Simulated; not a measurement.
HgTe:

```
Hg Te
1.0
    -3.04560    3.04560    1.55941
     3.04560   -3.04560    1.55941
     3.04560    3.04560   -1.55941
Hg Te
1 1
Direct
  0.75000 0.25000 0.50000
  0.00000 0.00000 0.00000
```

Measurements of this composition are mostly on another form, of space group No. 216.

| Property | Result |
| --- | --- |
| Program | unnamed code |
| Task | single point |
| Functional | PBE |
| Potentials or basis | built-in PAW |
| Cutoff | 420 eV (not typed: the program's choice for these potentials) |
| k mesh | 10 × 10 × 10 |
| Occupations | fermi-dirac, width 0.05 eV |
| Spin | no spin polarisation |

On this cell: pressure 0.0 GPa; largest force under 0.003 eV/Å; band gap on the k mesh none (metal or under the smearing width).

The same run follows on a disturbed copy (atoms moved at random, drawn with an rms of 0.05 Å):

```
Hg Te
1.0
    -3.04560    3.04560    1.55941
     3.04560   -3.04560    1.55941
     3.04560    3.04560   -1.55941
Hg Te
1 1
Cartesian
  -0.0001 3.0719 0.7932
  0.0005 -0.0112 -0.0097
```

Problem. What does the disturbed cell give?

Solution. The energy (extrapolated to zero smearing) moves by +0.5 meV/atom; pressure 0.0 GPa; largest force 0.050 eV/Å; band gap on the k mesh none (metal or under the smearing width).

Forces on the atoms (eV/Å):
```
Hg   0.001 -0.050 -0.003
Te  -0.001  0.050  0.003
```

Stress tensor (GPa, compression positive):
```
-1.56  0.00  0.00
 0.00 -1.46 -0.02
 0.00 -0.02  2.99
```

Time and hardware: of two timed runs behind this (PBE single point; inputs of 2 atoms), the shorter took 2.7 s of wall time and the longer 16 s, on 2 threads of Intel Xeon 6975P-C (Granite Rapids). Launch command: `dft run input.yaml --threads 2 --pin off --max-ram 5120MiB --backend cpu --events-out ev --progress --plain --runs-dir out`. The hosts were shared, so the times are rough. The program was a development build.
